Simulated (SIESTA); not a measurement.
Crystal: SnS.

```
Sn S
1.0
     0.00000    3.26514    3.26514
     3.26514    0.00000    3.26514
     3.26514    3.26514    0.00000
Sn S
1 1
Cartesian
  0.0000 0.0000 0.0000
  1.6326 1.6326 1.6326
```

Measurements of this composition are mostly on another form, of space group No. 62.

Base run:

| Property | Result |
| --- | --- |
| Program | SIESTA 5.4.2 |
| Functional | PBEsol |
| Potentials or basis | PseudoDojo 0.4 standard (PBEsol files) |
| Basis | DZP (energy shift 0.003 Ry; two zetas on semicore shells) |
| Grid cutoff | 500 Ry |
| Energy shift | 0.003 Ry |
| k mesh | 7 × 7 × 7 |
| Occupations | fermi-dirac, width 0.05 eV |
| Spin | no spin polarisation |

Its results: band gap on the k mesh 0.29 eV, indirect (least direct gap 0.73 eV); pressure -0.9 GPa.

Task: The run is repeated on the same cell with these changes: functional from PBEsol to LDA; potentials or basis from PseudoDojo 0.4 standard (PBEsol files) to PseudoDojo 0.4 standard (LDA files). What comes out?

Result: Band gap on the k mesh 0.26 eV, indirect (least direct gap 0.70 eV); pressure -2.0 GPa.

Caveats: spin-orbit coupling is left out, which moves the levels of the heavy elements; the mesh misses the band edges, which the band path finds closer together; the basis of atomic orbitals isn't converged, which shifts pressures, moduli and gaps.

Wall-clock times with 2 atoms in the input: LDA band structure, 12 s; PBEsol band structure, 13 s. They ran on one thread of AMD EPYC 9R45 (Zen 5). Launch command of the longer: `siesta < SnS.fdf > SnS.out 2>&1`. Each time covers all that its run computed. The hosts were shared with other jobs.
